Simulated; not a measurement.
Input and command of a calculation (plane waves; scalar-relativistic PAW potentials unless the input names others):

```yaml
crystal:
  lattice:
    - [4.1337762437, 0.0, 0.0]
    - [0.0, 4.1337762437, 0.0]
    - [0.0, 0.0, 4.1337762437]
  atoms:
    - { symbol: Si, position: [0.0, 0.0, 0.0] }
    - { symbol: B, position: [0.2002743862, 0.5, 0.5] }
    - { symbol: B, position: [0.5, 0.2002743862, 0.5] }
    - { symbol: B, position: [0.7997256138, 0.5, 0.5] }
    - { symbol: B, position: [0.5, 0.7997256138, 0.5] }
    - { symbol: B, position: [0.5, 0.5, 0.2002743862] }
    - { symbol: B, position: [0.5, 0.5, 0.7997256138] }
basis:
  ecutwfc: 420
kpoints:
  mp_grid: { grid: [8, 8, 8] }
hamiltonian:
  xc: pbe
scf:
  occupations: { method: gaussian, width: 0.01 }
  max_iter: 5
output:
  forces: true
  eigenvalues: true
  stress: true
relax:
  adjacent_minimum: "off"
  f_tol: 0.005
  max_steps: 80
  cell: { stress_tol: 0.05 }
```

```bash
dft run input.yaml --threads 2 --pin off --max-ram 5120MiB --backend cpu --events-out ev --progress --plain --runs-dir out
```

Abridged log:
```
Basis set: ecut = 420 eV, 1357 PW (Γ), exchange–correlation on 60×60×60 points (8 copies of the dense FFT grid, shifted against one another)
Bands: 18, of which v1, the nominal top of the filled ones, is band 11 counted from 1 (10 counted from 0)
Symmetry: 48 space group operations
k-points: 35 of 512
SCF iter   1: F=—  HF=-1568.112622 eV  |F-HF|=—  |Δ(HF+E_count)|=         —  Δρ=3.30e-3  dr2=1.76e-2  ethr=1.77e-3  ⟨swp⟩=7.2  Hψ=3936  notcnv=0
SCF iter   2: F=—  HF=-1568.110004 eV  |F-HF|=—  |Δ(HF+E_count)|=   2.62e-3  Δρ=1.48e-3  dr2=2.40e-3  ethr=8.01e-5  ⟨swp⟩=2.0  Hψ=1098  notcnv=0  defer=50
SCF iter   3: F=—  HF=-1568.110171 eV  |F-HF|=—  |Δ(HF+E_count)|=   1.67e-4  Δρ=3.86e-4  dr2=8.11e-5  ethr=1.09e-5  ⟨swp⟩=5.9  Hψ=4006  notcnv=0
SCF iter   4: F=—  HF=-1568.110262 eV  |F-HF|=—  |Δ(HF+E_count)|=   9.08e-5  Δρ=5.22e-5  dr2=2.37e-6  ethr=3.69e-7  ⟨swp⟩=3.1  Hψ=2888  notcnv=0
SCF iter   5: F=—  HF=-1568.110264 eV  |F-HF|=—  |Δ(HF+E_count)|=   2.40e-6  Δρ=1.22e-5  dr2=1.13e-7  ethr=1.08e-8  ⟨swp⟩=2.1  Hψ=2067  notcnv=0
```

Q: What is wrong with this input?

A: The fault is too few SCF iterations (scf.max_iter: not typed → 5, the first being the value of the sound run). Setting it back cures it. The log, from which this was withheld above, says: «Error: did not converge after 5 iterations: dr2 = 1.13e-7 (threshold 1.00e-7), under the density mixer `msr1`, which `scf.mixing.algorithm: auto` chose by the deck's other keys (type `scf.mixing.algorithm: msr1` to keep it); raise `scf.max_iter`, which need not help a stalled SCF, or adjust the mixing (`scf.mixing`) or, under a smearing, its width (`scf.occupations.width` …» The run stopped without converging. A reference run from the same start on usual settings converged, and the end of its own relaxation has pressure -0.04 GPa, largest force 0.002 eV/Å, gap on the mesh 0.06 eV.

Time: 0.94 s on 2 threads of INTEL(R) XEON(R) PLATINUM 8581C CPU @ 2.10GHz (Emerald Rapids), on a shared host, peak memory 0.38 GiB.